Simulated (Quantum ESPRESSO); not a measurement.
Crystal: SnAs.

```xyz
2
Lattice="0.0000 2.8405 2.8405 2.8405 0.0000 2.8405 2.8405 2.8405 0.0000" Properties=species:S:1:pos:R:3 pbc="T T T"
Sn    0.0000    0.0000    0.0000
As    2.8405    2.8405    2.8405
```

```yaml
Program: Quantum ESPRESSO 7.5
Task: single point
Functional: PBE
Potentials_or_basis: SSSP 1.3 efficiency PBE
Cutoff: 816 eV
Density_cutoff: 6531 eV
k_mesh: 8 × 8 × 8
Occupations: fermi-dirac, width 0.05 eV
Spin: no spin polarisation
```

On this cell: pressure 4.9 GPa; largest force zero by symmetry; band gap on the k mesh none (metal or under the smearing width).

The same run follows on a disturbed copy (atoms moved at random, drawn with an rms of 0.05 Å):

```
Sn As
1.0
     0.00000    2.84050    2.84050
     2.84050    0.00000    2.84050
     2.84050    2.84050    0.00000
Sn As
1 1
Direct
  0.01115 0.00113 0.99703
  0.50723 0.49538 0.49176
```

What changes?

The energy (extrapolated to zero smearing) moves by +1.2 meV/atom; pressure 5.0 GPa; largest force 0.095 eV/Å; band gap on the k mesh none (metal or under the smearing width).

Forces in eV/Å, atoms in the order of the input:
```
Sn  -0.060 -0.050 -0.053
As   0.060  0.050  0.053
```

Cost: of two timed runs behind this (PBE single point; inputs of 2 atoms), the shorter needed 23 s of wall time and the longer 2.3 min, on one thread of Arm Neoverse V2. Launch command: `OMP_NUM_THREADS=1 pw.x -in pw.in > pw.out`. The hosts were shared with other jobs.
